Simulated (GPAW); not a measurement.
**LaTe in GPAW: convergence with k mesh**

LaTe:

```
La Te
1.0
     3.93609    0.00000    0.00000
     0.00000    3.93609    0.00000
     0.00000    0.00000    3.93609
La Te
1 1
Direct
  0.00000 0.00000 0.00000
  0.50000 0.50000 0.50000
```

The cell comes from a database or a generator and needn't be the stable form of this composition.

* Program: GPAW 26.7.0
* Task: convergence study
* Functional: LDA
* Potentials or basis: the program's PAW data sets (release 1.2.1) made for this functional
* Cutoff: 800 eV
* Basis: pw
* k mesh: 2 × 2 × 2
* Occupations: fermi-dirac, width 0.05 eV
* Spin: no spin polarisation

These are the settings of the first run; the series varies k mesh, with any setting tied to it.

Hardware: 1 thread of Arm Neoverse V2 (shared host).

**Question.** The values tried are 2 × 2 × 2, 3 × 3 × 3, 4 × 4 × 4, 5 × 5 × 5, 6 × 6 × 6, 8 × 8 × 8, 9 × 9 × 9, loosest first. From which on does the pressure stay within 0.1 GPa of the tightest run that finished?

**Answer.** From 8 × 8 × 8 on.

```
   k mesh  energy less the tightest run, at zero smearing (meV/atom)  pressure (GPa)  SCF cycles  CPU time (s)  peak memory (GiB)
2 × 2 × 2                                                     246.31           -2.34          10           6.2               0.18
3 × 3 × 3                                                       1.97           -4.77           9           5.9               0.18
4 × 4 × 4                                                      -1.02           -4.51           9            10               0.19
5 × 5 × 5                                                      -0.13           -4.51           9            10               0.19
6 × 6 × 6                                                       8.28           -4.31           9            17                0.2
8 × 8 × 8                                                       2.06           -4.41           9            28               0.23
9 × 9 × 9                                                       0.00           -4.42           9            28               0.23
```

Not settled before the last step: the energy (to 1 meV/atom). Meshes of other sizes hit other points, so gaps and Fermi surfaces needn't settle smoothly. The tightest run that finished is the yardstick and may itself not be fully converged.

Caveat, for the tightest run too: one-centre terms of the f shell are cut off. Spin-orbit coupling is left out, which matters for the levels of La, Te.
